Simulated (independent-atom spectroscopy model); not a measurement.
**BaHgO₂: photoelectron survey**

Material: BaHgO₂, density 6.303 g/cm³ (from a DFT-relaxed cell). Simulated survey. Each area is atoms × Dirac-Hartree-Slater cross section × dipole angular factor (unpolarised light) × TPP-2M mean free path, with flat transmission and tabulated elemental binding energies, so there are no chemical shifts. The TPP-2M gap parameter is set to 0, which shortens the paths if the solid is an insulator. Listed are full shells bound by more than 14 eV, with kinetic energy above 150 eV and area above 1 % of the strongest (a doublet is listed only if both partners pass the cuts on binding and kinetic energy, and then whole if its stronger partner passes 1 %); Auger lines and the 2s levels of N, O and F are left out, and shallow levels are bands in real solids.

Conditions: photon energy 1253.6 eV, 60° between source and analyser.

```
binding energy (eV)  assignment  relative intensity
               14.8    Ba 5p3/2                 2.9
               17.0    Ba 5p1/2                 1.4
               30.3       Ba 5s                 1.5
               64.5    Hg 5p3/2                 7.8
               83.1    Hg 5p1/2                 3.0
               89.9    Ba 4d5/2                25.8
               92.6    Ba 4d3/2                17.8
               99.9    Hg 4f7/2                84.3
              104.0    Hg 4f5/2                65.8
              127.0       Hg 5s                 3.2
              178.6    Ba 4p3/2                17.4
              192.0    Ba 4p1/2                 8.3
              253.5       Ba 4s                 6.9
              358.8    Hg 4d5/2                64.7
              378.2    Hg 4d3/2                42.4
              532.0        O 1s                33.4
              576.6    Hg 4p3/2                25.6
              680.2    Hg 4p1/2                 7.3
              780.5    Ba 3d5/2               100.0
              795.7    Ba 3d3/2                67.0
              802.2       Hg 4s                 6.3
```
